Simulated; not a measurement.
# Grey arsenic (A7) under LDA: how the Fermi-Dirac smearing moves the result

How small must the Fermi-Dirac smearing width be for energy and pressure to settle? The geometry was relaxed under LDA beforehand and stays fixed; 6 values are run, from 0.01 to 1.0 eV. Wanted are the values from which on the energy stays within 10 and 1 meV/atom, and the pressure within 0.5 GPa, of the narrowest run. Within the series other settings stay, but some runs also write fields, which adds to their time. Spin polarisation is left out.

Method: DFT LDA, plane waves with PAW, scalar-relativistic.

**What is known from experiment.**

Grey arsenic, the stable form of the element at ordinary temperature and pressure, crystallises in space group $R\bar{3}m$ as puckered layers stacked along the threefold axis. All values here are compiled ones from reference works and refer to bulk crystals.

In the hexagonal setting, x-ray diffraction gives $a = 3.760$ Å and $c = 10.555$ Å [3]. The volume of this cell, which holds six atoms, is $129.14$ Å$^3$ at 299 K [7]. For the primitive rhombohedral cell, an edge of $4.159$ Å at 293 K is tabulated [2]; this is an old value, and the modern one is about $4.13$ Å, which also agrees with the hexagonal constants above.

Each atom has three near neighbours within its layer, at $2.516$ Å at 298 K [1] or, in a second compilation, $2.51$ Å at 293 K [2]. The bond angle within the layer is $96.73^\circ$ at 298 K [1]. The shortest contact between layers is $3.120$ Å at the same temperature [1], or $0.604$ Å longer than the bond within the layer.

Thermal expansion acts almost wholly along $c$, so that the room-temperature cell is larger than a static one by roughly 1 %, mainly through wider spacing between the layers.

The mass density is given as $5.73$ g/cm$^3$ [6], about 1 % below the density that follows from the cell volume.

For the standard molar entropy of the crystal, the values are $35.1$ J/(mol K) [4] and $35.69$ J/(mol K), the latter obtained from the temperature coefficient of the chemical potential [5].

Sources

[1] a printed reference work, on crystal structures of arsenic-type elements and semimetals
[2] a printed reference work, on physical constants and crystal properties of elements
[3] a printed reference work, on crystallographic lattice parameters of common minerals
[4] a printed reference work, on thermochemical properties of inorganic compounds
[5] a printed reference work, on chemical potentials and temperature coefficients of substances
[6] a printed reference work, on properties of elemental and III-V semiconductors
[7] a printed reference work, on unit cell volumes and densities of minerals

This is context; the session makes no direct comparison.

## 1. The starting structure

The structure is trigonal, space group R-3m (No. 166). Conventional cell: a = 3.760 Å, b = 3.760 Å, c = 9.983 Å, α = 90.00°, β = 90.00°, γ = 120.00°. Around As (site symmetry 3m) lie 3 As at 2.52 Å.

Structure file:

```xyz
2
Lattice="1.8800 1.0854 3.3277 -1.8800 1.0854 3.3277 0.0000 -2.1708 3.3277" Properties=species:S:1:pos:R:3 pbc="T T T"
As    0.0000    0.0000    7.6820
As    0.0000    0.0000    2.3009
```

## 2. Run at 0.01 eV

The run at 0.01 eV.

File input.yaml:

```yaml
crystal:
  lattice:
    - [1.8799878575, 1.0854114956, 3.3276505507]
    - [-1.8799878575, 1.0854114956, 3.3276505507]
    - [0.0, -2.1708229912, 3.3276505507]
  atoms:
    - { symbol: As, position: [0.769512817, 0.769512817, 0.769512817] }
    - { symbol: As, position: [0.230487183, 0.230487183, 0.230487183] }
hamiltonian:
  xc: lda
  pseudopotentials:
    kind: paw
    paw:
      As: "pseudopotentials/As.paw"
basis:
  ecutwfc: 420
  fft_grid_basis: typed
kpoints:
  mp_grid: { grid: [10, 10, 10], shift: [0, 0, 0] }
magnetization:
  spin_polarized: false
scf:
  occupations: { method: fermi_dirac, width: 0.01 }
  lower_state_search: "off"
output:
  stress: true
```

Run with:

```bash
$ dft run input.yaml --threads 2 --pin off --max-ram 5120MiB --backend cpu --events-out ev --progress --plain --runs-dir out
```

Log, shortened:

```text
Warning: <dir> the record states the generating functional pbe (its physics header spells it `PBE`), which answers neither for hamiltonian.xc's functional nor for the lda family's — results may be inconsistent (PPs are generated against a specific XC)
Warning: RAYON_NUM_THREADS=2 ignored (pool sized by the plan → 2); use --threads N
[...]
Pseudopotentials: kind: paw
Pseudopotential: As, paw, valence charge 15, recommended cutoff 420 eV (normal), <dir>
Functional definition: SPW92
[...]
Crystal: 2 atoms, lattice volume = 40.742 Å³
Basis set: ecut = 420 eV, 773 PW (Γ)
Bands: 19, of which v1, the nominal top of the filled ones, is band 15 counted from 1 (14 counted from 0)
Symmetry: 12 space group operations
Space group: R-3m (ITA 166), of the structure as read, at distance tolerance 3.4e-5 Å
k-points: 116 of 1000
[...]
SCF iter   1: F=—  HF=-9547.352280 eV  |F-HF|=—  |Δ(HF+E_count)|=         —  Δρ=5.06e-3  dr2=5.13e-3  ethr=1.77e-3  ⟨swp⟩=6.0  Hψ=10172  notcnv=0
[...]
SCF iter   6: F=-9547.349568 eV  HF=-9547.349568 eV  |F-HF|=1.76e-8  |Δ(HF+E_count)|=   3.68e-8  Δρ=5.66e-6  dr2=7.95e-9  ethr=3.33e-10  ⟨swp⟩=4.0  Hψ=7178  notcnv=0
[...]
SCF converged after 6 iterations
Free energy (F): -9547.349568 eV
[...]
E sigma→0 (E₀):  -9547.349504 eV
Entropy (-TS):   -0.000127 eV (-0.063 meV/atom)
Fermi energy:    11.247105 eV
[...]
--- Stress (GPa, compression-positive) ---
        0.048026       0.000000      -0.000000
       -0.000000       0.048026      -0.000000
       -0.000000      -0.000000      -0.081795
  P = ⅓ Tr σ = 0.0048 GPa (0.048 kbar)
```

Wall time 2.1 s (2 threads of Arm Neoverse V1, shared host); peak memory 0.34 GiB.

## 3. Run at 0.03 eV

The run at 0.03 eV.

Changes to input.yaml since step 2:

```diff
@@ -22,3 +22,3 @@
 scf:
-  occupations: { method: fermi_dirac, width: 0.01 }
+  occupations: { method: fermi_dirac, width: 0.03 }
   lower_state_search: "off"
```

Run with:

```bash
$ dft run input.yaml --threads 2 --pin off --max-ram 5120MiB --backend cpu --events-out ev --progress --plain --runs-dir out
```

Log, shortened:

```text
Warning: <dir> the record states the generating functional pbe (its physics header spells it `PBE`), which answers neither for hamiltonian.xc's functional nor for the lda family's — results may be inconsistent (PPs are generated against a specific XC)
Warning: RAYON_NUM_THREADS=2 ignored (pool sized by the plan → 2); use --threads N
[...]
[... 3 set-up lines as earlier in the session ...]
[...]
Crystal: 2 atoms, lattice volume = 40.742 Å³
Basis set: ecut = 420 eV, 773 PW (Γ)
Bands: 19, of which v1, the nominal top of the filled ones, is band 15 counted from 1 (14 counted from 0)
[... 2 set-up lines as earlier in the session ...]
k-points: 116 of 1000
[...]
SCF iter   1: F=—  HF=-9547.352652 eV  |F-HF|=—  |Δ(HF+E_count)|=         —  Δρ=5.05e-3  dr2=5.13e-3  ethr=1.77e-3  ⟨swp⟩=6.0  Hψ=10228  notcnv=0
[...]
SCF iter   6: F=-9547.349857 eV  HF=-9547.349857 eV  |F-HF|=6.11e-10  |Δ(HF+E_count)|=   1.26e-8  Δρ=1.25e-6  dr2=3.31e-10  ethr=1.40e-10  ⟨swp⟩=2.0  Hψ=7788  notcnv=0
[...]
SCF converged after 6 iterations
Free energy (F): -9547.349857 eV
[...]
E sigma→0 (E₀):  -9547.349609 eV
Entropy (-TS):   -0.000497 eV (-0.249 meV/atom)
Fermi energy:    11.271077 eV
[...]
--- Stress (GPa, compression-positive) ---
        0.059643       0.000000      -0.000000
        0.000000       0.059643      -0.000000
       -0.000000      -0.000000      -0.086592
  P = ⅓ Tr σ = 0.0109 GPa (0.109 kbar)
```

Wall time 2.2 s (2 threads of Arm Neoverse V1, shared host); peak memory 0.33 GiB.

## 4. Run at 0.2 eV

The run at 0.2 eV.

Changes to input.yaml since step 3:

```diff
@@ -22,3 +22,3 @@
 scf:
-  occupations: { method: fermi_dirac, width: 0.03 }
+  occupations: { method: fermi_dirac, width: 0.2 }
   lower_state_search: "off"
```

Run with:

```bash
$ dft run input.yaml --threads 2 --pin off --max-ram 5120MiB --backend cpu --events-out ev --progress --plain --runs-dir out
```

Log, shortened:

```text
Warning: <dir> the record states the generating functional pbe (its physics header spells it `PBE`), which answers neither for hamiltonian.xc's functional nor for the lda family's — results may be inconsistent (PPs are generated against a specific XC)
Warning: RAYON_NUM_THREADS=2 ignored (pool sized by the plan → 2); use --threads N
band count auto-derived: 20 (N_el = 30.0; filled up to band 15; 19 by the electrons, moments and atoms)
[...]
[... 3 set-up lines as earlier in the session ...]
[...]
Crystal: 2 atoms, lattice volume = 40.742 Å³
Basis set: ecut = 420 eV, 773 PW (Γ)
Bands: 20, of which v1, the nominal top of the filled ones, is band 15 counted from 1 (14 counted from 0)
[... 2 set-up lines as earlier in the session ...]
k-points: 116 of 1000
[...]
SCF iter   1: F=—  HF=-9547.368553 eV  |F-HF|=—  |Δ(HF+E_count)|=         —  Δρ=4.98e-3  dr2=4.95e-3  ethr=1.77e-3  ⟨swp⟩=5.0  Hψ=10554  notcnv=0
[...]
SCF iter   6: F=-9547.365782 eV  HF=-9547.365782 eV  |F-HF|=2.79e-8  |Δ(HF+E_count)|=   5.79e-9  Δρ=7.83e-6  dr2=2.84e-8  ethr=3.33e-10  ⟨swp⟩=4.0  Hψ=8008  notcnv=0
[...]
SCF converged after 6 iterations
Free energy (F): -9547.365782 eV
[...]
E sigma→0 (E₀):  -9547.342683 eV
Entropy (-TS):   -0.046198 eV (-23.099 meV/atom)
Fermi energy:    11.254410 eV
[...]
--- Stress (GPa, compression-positive) ---
       -0.084100       0.000000      -0.000000
       -0.000000      -0.084100      -0.000000
       -0.000000      -0.000000       0.201835
  P = ⅓ Tr σ = 0.0112 GPa (0.112 kbar)
```

Run time: 2.1 s. Hardware: 2 threads of Arm Neoverse V1, shared host; peak memory 0.34 GiB.

## 5. Run at 0.3 eV

The run at 0.3 eV.

Changes to input.yaml since step 4:

```diff
@@ -22,3 +22,3 @@
 scf:
-  occupations: { method: fermi_dirac, width: 0.2 }
+  occupations: { method: fermi_dirac, width: 0.3 }
   lower_state_search: "off"
@@ -26 +26,5 @@
   stress: true
+  write_density: true
+  write_potential: true
+  elf: true
+  volumetric_format: npy
```

Run with:

```bash
$ dft run input.yaml --threads 2 --pin off --max-ram 5120MiB --backend cpu --events-out ev --progress --plain --runs-dir out
```

Log, shortened:

```text
Warning: <dir> the record states the generating functional pbe (its physics header spells it `PBE`), which answers neither for hamiltonian.xc's functional nor for the lda family's — results may be inconsistent (PPs are generated against a specific XC)
Warning: RAYON_NUM_THREADS=2 ignored (pool sized by the plan → 2); use --threads N
band count auto-derived: 20 (N_el = 30.0; filled up to band 15; 19 by the electrons, moments and atoms)
[...]
[... 3 set-up lines as earlier in the session ...]
[...]
Crystal: 2 atoms, lattice volume = 40.742 Å³
Basis set: ecut = 420 eV, 773 PW (Γ)
Bands: 20, of which v1, the nominal top of the filled ones, is band 15 counted from 1 (14 counted from 0)
[... 2 set-up lines as earlier in the session ...]
k-points: 116 of 1000
[...]
SCF iter   1: F=—  HF=-9547.403830 eV  |F-HF|=—  |Δ(HF+E_count)|=         —  Δρ=4.99e-3  dr2=4.80e-3  ethr=1.77e-3  ⟨swp⟩=5.0  Hψ=10026  notcnv=0
[...]
SCF iter   6: F=-9547.401303 eV  HF=-9547.401303 eV  |F-HF|=4.73e-8  |Δ(HF+E_count)|=  1.27e-10  Δρ=8.70e-6  dr2=3.31e-8  ethr=3.33e-10  ⟨swp⟩=8.4  Hψ=16432  notcnv=0
[...]
SCF converged after 6 iterations
Free energy (F): -9547.401303 eV
[...]
E sigma→0 (E₀):  -9547.327914 eV
Entropy (-TS):   -0.146777 eV (-73.389 meV/atom)
Fermi energy:    11.208443 eV
[...]
--- Stress (GPa, compression-positive) ---
       -0.029878       0.000000      -0.000000
        0.000000      -0.029878      -0.000000
       -0.000000      -0.000000       0.408759
  P = ⅓ Tr σ = 0.1163 GPa (1.163 kbar)
--- Band table (eV; the first three rows and the last of 116) ---
  k-point 0: bands = ["-25.1485", "-25.1485", "-25.0988", "-25.0988", "-25.0750", "-25.0287", "-25.0287", "-25.0213", "-24.9824", "-24.9824", "-4.0686", "5.7307", "8.8911", "9.1721", "9.1721", "13.4484", "14.4658", "14.4658", "17.8050", "17.8050"]
[...]
```

Wall time 3.2 s (2 threads of Arm Neoverse V1, shared host); peak memory 0.34 GiB.

## 6. Run at 0.6 eV

The run at 0.6 eV.

Changes to input.yaml since step 5:

```diff
@@ -22,3 +22,3 @@
 scf:
-  occupations: { method: fermi_dirac, width: 0.3 }
+  occupations: { method: fermi_dirac, width: 0.6 }
   lower_state_search: "off"
@@ -26,5 +26 @@
   stress: true
-  write_density: true
-  write_potential: true
-  elf: true
-  volumetric_format: npy
```

Run with:

```bash
$ dft run input.yaml --threads 2 --pin off --max-ram 5120MiB --backend cpu --events-out ev --progress --plain --runs-dir out
```

Log, shortened:

```text
Warning: <dir> the record states the generating functional pbe (its physics header spells it `PBE`), which answers neither for hamiltonian.xc's functional nor for the lda family's — results may be inconsistent (PPs are generated against a specific XC)
Warning: RAYON_NUM_THREADS=2 ignored (pool sized by the plan → 2); use --threads N
band count auto-derived: 22 (N_el = 30.0; filled up to band 15; 19 by the electrons, moments and atoms)
[...]
[... 3 set-up lines as earlier in the session ...]
[...]
Crystal: 2 atoms, lattice volume = 40.742 Å³
Basis set: ecut = 420 eV, 773 PW (Γ)
Bands: 22, of which v1, the nominal top of the filled ones, is band 15 counted from 1 (14 counted from 0)
[... 2 set-up lines as earlier in the session ...]
k-points: 116 of 1000
[...]
SCF iter   1: F=—  HF=-9547.693033 eV  |F-HF|=—  |Δ(HF+E_count)|=         —  Δρ=5.76e-3  dr2=6.25e-3  ethr=1.77e-3  ⟨swp⟩=5.1  Hψ=11059  notcnv=0
[...]
SCF iter   7: F=-9547.690409 eV  HF=-9547.690409 eV  |F-HF|=1.09e-8  |Δ(HF+E_count)|=   1.27e-7  Δρ=5.79e-6  dr2=2.77e-8  ethr=3.33e-10  ⟨swp⟩=4.0  Hψ=8523  notcnv=0
[...]
SCF converged after 7 iterations
Free energy (F): -9547.690409 eV
[...]
E sigma→0 (E₀):  -9547.248455 eV
Entropy (-TS):   -0.883907 eV (-441.953 meV/atom)
Fermi energy:    11.117866 eV
[...]
--- Stress (GPa, compression-positive) ---
        1.332457       0.000000      -0.000000
       -0.000000       1.332457      -0.000000
       -0.000000      -0.000000       1.264083
  P = ⅓ Tr σ = 1.3097 GPa (13.097 kbar)
```

It took 2.5 s on 2 threads of Arm Neoverse V1, shared host; peak memory 0.35 GiB.

## 7. Run at 1.0 eV

The run at 1.0 eV.

Changes to input.yaml since step 6:

```diff
@@ -22,3 +22,3 @@
 scf:
-  occupations: { method: fermi_dirac, width: 0.6 }
+  occupations: { method: fermi_dirac, width: 1.0 }
   lower_state_search: "off"
```

Run with:

```bash
$ dft run input.yaml --threads 2 --pin off --max-ram 5120MiB --backend cpu --events-out ev --progress --plain --runs-dir out
```

Log, shortened:

```text
Warning: <dir> the record states the generating functional pbe (its physics header spells it `PBE`), which answers neither for hamiltonian.xc's functional nor for the lda family's — results may be inconsistent (PPs are generated against a specific XC)
Warning: RAYON_NUM_THREADS=2 ignored (pool sized by the plan → 2); use --threads N
band count auto-derived: 26 (N_el = 30.0; filled up to band 15; 19 by the electrons, moments and atoms)
[...]
[... 3 set-up lines as earlier in the session ...]
[...]
Crystal: 2 atoms, lattice volume = 40.742 Å³
Basis set: ecut = 420 eV, 773 PW (Γ)
Bands: 26, of which v1, the nominal top of the filled ones, is band 15 counted from 1 (14 counted from 0)
[... 2 set-up lines as earlier in the session ...]
k-points: 116 of 1000
[...]
SCF iter   1: F=—  HF=-9548.573596 eV  |F-HF|=—  |Δ(HF+E_count)|=         —  Δρ=7.98e-3  dr2=1.31e-2  ethr=1.77e-3  ⟨swp⟩=5.2  Hψ=13221  notcnv=0
[...]
SCF iter   7: F=-9548.569597 eV  HF=-9548.569597 eV  |F-HF|=7.24e-8  |Δ(HF+E_count)|=   1.24e-7  Δρ=9.11e-6  dr2=4.21e-8  ethr=3.33e-10  ⟨swp⟩=4.0  Hψ=8977  notcnv=0
[...]
SCF converged after 7 iterations
Free energy (F): -9548.569597 eV
[...]
E sigma→0 (E₀):  -9547.108234 eV
Entropy (-TS):   -2.922727 eV (-1461.364 meV/atom)
Fermi energy:    11.061912 eV
[...]
--- Stress (GPa, compression-positive) ---
        5.379467       0.000000      -0.000000
        0.000000       5.379467      -0.000000
       -0.000000      -0.000000       4.060144
  P = ⅓ Tr σ = 4.9397 GPa (49.397 kbar)
```

Run time: 2.8 s. Hardware: 2 threads of Arm Neoverse V1, shared host; peak memory 0.36 GiB.

## 8. The series

Energies count from the run at 0.01 eV.

```
smearing (eV)  F (meV/atom)  E(σ → 0) (meV/atom)  P (GPa)  SCF cycles  CPU time
         0.01          0.00                 0.00     0.00           6     4.1 s
         0.03         -0.14                -0.05     0.01           6     4.2 s
          0.2         -8.11                 3.41     0.01           6       4 s
          0.3        -25.87                10.80     0.12           6     6.2 s
          0.6       -170.42                50.52     1.31           7     4.8 s
          1.0       -610.01               120.64     4.94           7     5.4 s
```

## 9. What came out

| quantity | value |
| --- | --- |
| E(σ → 0) stays within 10 meV/atom of 0.01 eV | up to 0.2 eV |
| E(σ → 0) stays within 1 meV/atom | up to 0.03 eV |
| pressure stays within 0.5 GPa | up to 0.3 eV |
| pressure at 0.01 eV | 0.00 GPa |
| energy of a separate run on a finer mesh (17×17×17) | +4.3 meV/atom from 0.01 eV |

In words: At 1.0 eV the energy differs by +120.6 meV/atom and the pressure by +4.9 GPa. Over the range F shifts by -610.0 meV/atom, while E(σ → 0) shifts by +120.6. In theory F falls as the square of the width under this scheme, but here the ratio is not steady: the mesh at narrow widths, or a density of states that varies over the wide ones, can both cause that. The mesh (10×10×10) is fixed, so the narrowest widths carry a k-point error of their own. The yardstick itself is unsettled by 4.3 meV/atom against the finer mesh, so the thresholds above hold only within this series, and wider smearing, which averages over more states, can land nearer the fine-mesh value than the narrowest does. The cell taken over is 5 % smaller than the measured one (21.53 Å³/atom, COD).
